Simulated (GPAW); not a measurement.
A run of GPAW 26.7.0 is set up as follows.

run.py

```python
from ase import Atoms
from ase.dft.bandgap import bandgap
from ase.io import write
from ase.units import GPa
from gpaw import GPAW, PW, setup_paths

setup_paths.insert(0, '.')

atoms = Atoms(['Ba', 'O'],
              cell=[[0.0, 2.75, 2.75],
                    [2.75, 0.0, 2.75],
                    [2.75, 2.75, 0.0]],
              scaled_positions=[[0.0, 0.0, 0.0],
                                [0.5, 0.5, 0.5]],
              pbc=True)

calc = GPAW(mode=PW(800),
            xc='PBEsol',
            kpts={'size': (8, 8, 8), 'gamma': True},
            occupations={'name': 'fermi-dirac', 'width': 0.05},
            nbands=16,
            convergence={'density': 1e-05, 'energy': 1e-05},
            maxiter=150,
            txt='gpaw.txt')
atoms.calc = calc
energy = atoms.get_potential_energy()
forces = atoms.get_forces()
stress = atoms.get_stress()
calc.write('gs.gpw')
write('result.traj', atoms)
print(f'Energy: {energy:.6f} eV')
print('Forces (eV/A):')
print(forces.round(4))
print('Stress (GPa):', (stress / GPa).round(3))
print('Fermi level:', round(calc.get_fermi_level(), 4), 'eV')
print(f'Gap: {bandgap(calc)[0]:.4f} eV, direct: {bandgap(calc, direct=True)[0]:.4f} eV')

path = atoms.cell.bandpath('GXWKGLUWLK,UX', npoints=100, eps=1e-4)
bs_calc = calc.fixed_density(kpts=path, symmetry='off', nbands=27,
                             convergence={'bands': 'CBM+6.0', 'eigenstates': 1e-6}, txt='bands.txt')
bs = bs_calc.band_structure()
bs.write('bs.json')
print(f'Gap on the path: {bandgap(bs_calc)[0]:.4f} eV')
```

Potentials or basis: PAW data sets generated in the run's folder for this functional, pw.

Run with:

```bash
$ gpaw-setup -f PBEsol Ba O
$ OMP_NUM_THREADS=1 python run.py
```

Q: Predict the band gap on the k mesh.

A: 1.82 eV, direct.

Q: Estimate the band gap along the path.

A: 1.82 eV, direct.

Q: Predict the pressure.

A: 0.8 GPa.

Levels at the corners of the path, in eV from the valence-band top:
| point | band 6 | band 7 | band 8 | band 9 | band 10 | band 11 |
| --- | --- | --- | --- | --- | --- | --- |
| Γ | -0.44 | -0.44 | -0.44 | 3.48 | 4.64 | 4.64 |
| X | -0.21 | -0.21 | 0.00 | 1.82 | 6.03 | 9.01 |
| W | -1.45 | -0.23 | -0.23 | 4.52 | 4.52 | 6.93 |
| K | -1.01 | -0.82 | -0.16 | 3.30 | 6.52 | 7.09 |
| Γ | -0.44 | -0.44 | -0.44 | 3.48 | 4.64 | 4.64 |
| L | -2.13 | -1.60 | -1.60 | 4.90 | 7.22 | 7.22 |
| U | -1.01 | -0.82 | -0.16 | 3.30 | 6.52 | 7.09 |
| W | -1.45 | -0.23 | -0.23 | 4.52 | 4.52 | 6.93 |
| L | -2.13 | -1.60 | -1.60 | 4.90 | 7.22 | 7.22 |
| K | -1.01 | -0.82 | -0.16 | 3.30 | 6.52 | 7.09 |
| U | -1.01 | -0.82 | -0.16 | 3.30 | 6.52 | 7.09 |
| X | -0.21 | -0.21 | 0.00 | 1.82 | 6.03 | 9.01 |

Caveat: spin-orbit coupling is left out, which moves the levels of the heavy elements. PBEsol gaps usually lie below the measured ones, often by a third to a half.

Cost: the PBEsol band structure behind this (2 atoms in its input) took 85 s of wall time on one thread of Arm Neoverse V1. The host was shared with other jobs.
